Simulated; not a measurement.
## SbO2: levels and charges under dearer methods

A database entry relaxed whole under PBEsol at zero pressure (C2/c, No. 15):

```yaml
crystal:
  lattice:
    - [6.03309, -2.43445, -0.00990]
    - [6.03309, 2.43445, -0.00990]
    - [-1.36602, 0.00000, 5.23071]
  atoms:
    - { symbol: Sb, position: [0.00000, 0.50000, 0.00000] }
    - { symbol: Sb, position: [0.50000, 0.00000, 0.50000] }
    - { symbol: Sb, position: [0.71943, 0.28057, 0.25000] }
    - { symbol: Sb, position: [0.28057, 0.71943, 0.75000] }
    - { symbol: O, position: [0.13561, 0.24102, 0.67219] }
    - { symbol: O, position: [0.75898, 0.86439, 0.82781] }
    - { symbol: O, position: [0.86439, 0.75898, 0.32781] }
    - { symbol: O, position: [0.24102, 0.13561, 0.17219] }
    - { symbol: O, position: [0.68067, 0.50649, 0.96734] }
    - { symbol: O, position: [0.49351, 0.31933, 0.53266] }
    - { symbol: O, position: [0.31933, 0.49351, 0.03266] }
    - { symbol: O, position: [0.50649, 0.68067, 0.46734] }
```

Its volume is 12.80 Å³ an atom, +1.1 % against the entry's 12.66, a cell as deposited in COD (1999).

Single points on this cell with plane-wave PAW DFT (hybrids 420 eV; fermi-dirac occupations of width 0.020 eV; no moments): HSE06 on a 2×2×2 Γ-centred mesh; PBE0 on a 2×2×2 Γ-centred mesh. A PBEsol run on the same cell placed the band edges, to judge whether these meshes hold them.

What does each level give for gap and charges?

The runs give:

| level | gap (eV), or kind | pressure (GPa) | Bader charge of Sb (e) | Bader charge of O (e) |
| --- | --- | --- | --- | --- |
| HSE06 | 3.49 | -3.1 | +2.59 | -1.30 |
| PBE0 | 4.21 | -3.2 | +2.59 | -1.30 |

PBE0 keeps its exact exchange at long range, where HSE06 screens it, and its gap is wider by 0.73 eV on their common mesh.

Caveats: the relaxation kept the start's symmetry; HSE06 is read on its mesh and at the zone's corners, PBE0 on its mesh alone; hybrid pressures are good to a few tenths of a GPa; pressure is positive in compression.

Run times: 5 timed runs behind this (inputs of 12 atoms) took 13 to 51 s of wall time each (median 26 s), on 4 threads of AMD EPYC 9R45 (Zen 5). Launch command: `dft run input.yaml --threads 4 --pin off --max-ram 10240MiB --backend cpu --events-out ev --progress --plain --runs-dir out`. The hosts were shared with other jobs. The program was a development build.
